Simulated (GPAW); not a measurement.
# CdO: band structure with SCAN

The system is CdO.

```
Cd O
1.0
     3.64389    0.00000    0.00000
    -1.82195    3.15571    0.00000
     0.00000    0.00000    5.72849
Cd O
2 2
Direct
  0.33333 0.66667 0.99866
  0.66667 0.33333 0.49866
  0.33333 0.66667 0.38624
  0.66667 0.33333 0.88624
```

Measurements of this composition are mostly on another form, of space group No. 225.

```json
{"Program": "GPAW 26.7.0", "Task": "band structure", "Functional": "SCAN", "Potentials or basis": "GPAW PAW data sets (gpaw-data 1.2.1)", "Cutoff": "800 eV", "Basis": "pw", "k mesh": "5 × 5 × 3", "Occupations": "fermi-dirac, width 0.05 eV", "Spin": "no spin polarisation", "Maxiter": "150", "Band path": "GMKGALHA,LM,KH", "Band points": "80"}
```

* Pressure: -2.0 GPa
* Largest force: 0.027 eV/Å
* Band gap along the path: none (metal or under the smearing width)

Forces in eV/Å, atoms in the order of the input:
```
Cd   0.000  0.000 -0.008
Cd   0.000  0.000 -0.008
O    0.000  0.000  0.027
O    0.000  0.000  0.027
```

Levels at the corners of the path, in eV from the Fermi level:
| point | band 15 | band 16 | band 17 | band 18 | band 19 | band 20 |
| --- | --- | --- | --- | --- | --- | --- |
| Γ | -0.72 | -0.21 | -0.06 | -0.06 | 0.00 | 4.37 |
| M | -2.38 | -1.94 | -1.06 | -0.84 | 4.69 | 5.95 |
| K | -3.21 | -1.61 | -1.61 | -1.52 | 6.35 | 6.35 |
| Γ | -0.72 | -0.21 | -0.06 | -0.06 | 0.00 | 4.37 |
| A | -0.39 | -0.39 | -0.39 | -0.39 | 2.49 | 2.49 |
| L | -1.36 | -1.36 | -1.14 | -1.14 | 5.15 | 5.15 |
| H | -2.32 | -2.32 | -1.04 | -1.04 | 7.05 | 7.05 |
| A | -0.39 | -0.39 | -0.39 | -0.39 | 2.49 | 2.49 |
| L | -1.36 | -1.36 | -1.14 | -1.14 | 5.15 | 5.15 |
| M | -2.38 | -1.94 | -1.06 | -0.84 | 4.69 | 5.95 |
| K | -3.21 | -1.61 | -1.61 | -1.52 | 6.35 | 6.35 |
| H | -2.32 | -2.32 | -1.04 | -1.04 | 7.05 | 7.05 |

Wall time 6.6 min on 1 thread of Arm Neoverse V1 (shared host), peak memory 0.61 GiB.

Caveat: the k mesh is coarse (spacing up to 0.40 Å⁻¹), so the values aren't converged; the PAW data sets were made with another functional, which shifts forces and pressure a little.
